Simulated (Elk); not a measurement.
# Find the missing element

Cell vectors (Å):

```
-1.5823  1.5823  1.5823
 1.5823 -1.5823  1.5823
 1.5823  1.5823 -1.5823
```

```tsv
atom	a	b	c
X	0.0000	0.0000	0.0000
```

Level of theory: PBEsol, all-electron APW+lo in Elk 11.2.3 with local patches, scalar-relativistic. k mesh 12×12×12, Fermi-Dirac smearing of 0.027 eV, RKmax 7.5, momentum cutoff 8 bohr⁻¹.

Directional Compton profiles J(p) of the electrons in bands (cores left out) of a crystal in the impulse approximation, Kohn-Sham momentum density, no correlation correction, a cell; Cartesian axes as in the cell vectors.

* Directions: 100, 110, 111

| momentum (bohr⁻¹) | profile first (bohr) |
| --- | --- |
| 0 | 6.129 |
| 0.25 | 6.016 |
| 0.5 | 5.736 |
| 0.75 | 5.06 |
| 1 | 4.181 |
| 1.25 | 3.109 |
| 1.5 | 2.378 |
| 1.75 | 1.772 |
| 2 | 1.495 |
| 2.25 | 1.291 |
| 2.5 | 1.125 |
| 2.75 | 0.996 |
| 3 | 0.927 |
| 3.25 | 0.87 |
| 3.5 | 0.816 |
| 3.75 | 0.759 |
| 4 | 0.701 |

All X atoms are one element. Which one was computed?

W; the crystal is W (Im-3m).

Caveats: no spin-orbit coupling on heavy atoms; this read-out of Elk was held against a second program or published values on a few crystals only; momentum cutoff trims the tails of tight shells; anisotropy of a metal carries mesh noise.

The Elk run behind this took 33 s on one thread of Arm Neoverse V2. Launch command: `OMP_NUM_THREADS=1 elk`. The host was shared, so the time is rough.
